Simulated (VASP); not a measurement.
Input of a VASP 6.6.1 run:

INCAR

```
  PREC = Accurate
  ENCUT = 520
  EDIFF = 1E-6
  ISMEAR = 0
  SIGMA = 0.02
  LREAL = False
  LASPH = True
  NELM = 60
  ALGO = Normal
  ISIF = 2
  LWAVE = False
  LCHARG = False
  GGA = PE
```

The input KPOINTS:

```
Automatic mesh
0
Gamma
  8 8 4
```

POSCAR

```
GaP
1.0
    3.8417188846      0.0000000000      0.0000000000
   -1.9208594423      3.3270261483      0.0000000000
    0.0000000000      0.0000000000      6.3329327300
Ga P
2 2
Direct
    0.3333333333      0.6666666667      0.0000544900
    0.6666666667      0.3333333333      0.5000544900
    0.3333333333      0.6666666667      0.3739455100
    0.6666666667      0.3333333333      0.8739455100
```

Potentials or basis: VASP PAW PBE potentials, release 64 (Ga_d, P).

Launch:

```bash
$ cat potpaw_PBE.64/Ga_d/POTCAR potpaw_PBE.64/P/POTCAR > POTCAR
$ mpirun -np 1 vasp_std > vasp.out
```

Q: Predict the band gap on the k mesh.

A: 1.37 eV, direct.

Q: Predict the pressure.

A: 2.4 GPa.

Forces on the atoms (eV/Å):
```
Ga   0.000  0.000  0.002
Ga   0.000  0.000  0.002
P    0.000  0.000 -0.002
P    0.000  0.000 -0.002
```

A k mesh can miss the band edges. As with any semilocal functional, this PBE gap is likely too small.

Run time: the PBE single point behind this (4 atoms in its input) needed 23 s (wall time) on one MPI rank of Intel Xeon 6975P-C (Granite Rapids). The host was shared with other jobs.
